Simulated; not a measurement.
## HCN on several surfaces: where does it stick?

Plane-wave DFT, PBE+D3(BJ), scalar-relativistic PAW potentials, cutoff 420 eV, no spin-orbit coupling; no spin polarisation. One HCN on the relaxed slab of each surface, relaxed from 2 to 3 starts; the lowest end is kept. E_ads counts from the clean slab and the free molecule, negative is bound, no zero-point or thermal terms.

| surface | area per molecule (Å²) | slab thickness (Å) |
| --- | --- | --- |
| SnS₂ (P-3m1)(001), top plane S | 47 | 3.0 |
| Ta (Im-3m)(110), top plane Ta | 31 | 4.6 |
| Rh (Fm-3m)(111), top plane Rh | 25 | 4.4 |
| WC (P-6m2)(101), top plane C | 44 | 6.0 |

Q: Order the surfaces by binding, and say what becomes of the molecule.

A:
| surface | E_ads (eV) | ends as | lowest atom over the slab (Å) |
| --- | --- | --- | --- |
| Ta (Im-3m)(110), top plane Ta | -4.65 | one piece | 1.21 |
| WC (P-6m2)(101), top plane C | -2.87 | one piece | 1.03 |
| Rh (Fm-3m)(111), top plane Rh | -0.76 | one piece | 1.98 |
| SnS₂ (P-3m1)(001), top plane S | -0.18 | one piece | 3.02 |

Q: What does that mean for selective growth or etching at 400 K?

A: Where it stays in one piece the residence time is τ = 10⁻¹³ s × exp(−E_ads/k_BT): Ta (Im-3m)(110), top plane Ta 10^46 s, WC (P-6m2)(101), top plane C 10^23 s, Rh (Fm-3m)(111), top plane Rh 10^-3 s, SnS₂ (P-3m1)(001), top plane S 10^-11 s. Times of over a second mean that it doesn't desorb within a process step: it stays, reacts or is displaced. The spread of 4.47 eV between the strongest and the weakest surface is 130 k_BT, which favours Ta (Im-3m)(110), top plane Ta. Selectivity in a process also hangs on barriers, coverage, defects and the groups that really cover the surface; few starts were tried, so lower ends can exist.

Spin-orbit coupling, left out, matters for the members with heavy elements. Slabs are thin, meshes coarse (errors of a tenth or two of an eV), and their faces ideal or simply closed, not reconstructed as in a reactor.

Cost: about 360 core-minutes for the runs cited, on Arm Neoverse V1, Arm Neoverse V2, Intel Xeon Platinum 8375C (Ice Lake) (shared hosts).